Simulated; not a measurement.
# Sr2NiWO6: the effect of starting spin order

The system is Sr2NiWO6.

```
W Sr Ni O
1.0
    -2.77855    2.77855    3.95655
     2.77855   -2.77855    3.95655
     2.77855    2.77855   -3.95655
W Sr Ni O
1 2 1 6
Direct
  0.50000 0.50000 0.00000
  0.25000 0.75000 0.50000
  0.75000 0.25000 0.50000
  0.00000 0.00000 0.00000
  0.74500 0.74500 0.00000
  0.25500 0.25500 0.00000
  0.71100 0.22700 0.93800
  0.77300 0.71100 0.48400
  0.28900 0.77300 0.06200
  0.22700 0.28900 0.51600
```

Alike in all runs:

```yaml
Program: an electronic-structure code
Task: single point
Functional: PBEsol
Potentials_or_basis: built-in PAW
Cutoff: "420 eV (not typed: the program's choice for these potentials)"
k_mesh: 7 × 7 × 7
Occupations: fermi-dirac, width 0.05 eV
```

| starting spin order | spin | starting moments | energy over the lowest run (meV/atom) | final net moment (μB) | final largest site moment (μB) |
| --- | --- | --- | --- | --- | --- |
| spin off | no spin polarisation | - | ? | ? | ? |
| fm | collinear spin, ferromagnetic start | [0.0, 0.0, 0.0, 1.0, 0.0, 0.0, 0.0, 0.0, 0.0, 0.0] μB | 0.0 | 2.00 | 1.56 |
| random | collinear spin, random start | [0.0, 0.0, 0.0, -0.96, 0.0, 0.0, 0.0, 0.0, 0.0, 0.0] μB | 0.0 | -2.00 | 1.56 |
| ferromagnetic start, larger moments | collinear spin, ferromagnetic start | [0.0, 0.0, 0.0, 2.5, 0.0, 0.0, 0.0, 0.0, 0.0, 0.0] μB | 0.0 | 2.00 | 1.56 |

Problem. What does the run with starting spin order spin off give?

Solution. Energy over the lowest run 60.2 meV/atom; final net moment 0.00 μB; final largest site moment 0.00 μB.

Caveats: a cell with one magnetic atom can't hold antiferromagnetic order, which such compounds often take (some runs).

Run times: 4 timed runs behind this (PBEsol single point; inputs of 10 atoms) took 8 to 23 s of wall time each, on 4 threads of Arm Neoverse V1. Launch command: `dft run input.yaml --threads 4 --pin off --max-ram 11264MiB --backend cpu --events-out ev --progress --plain --runs-dir out`. The hosts were shared, so the times are rough. The program was a development build.
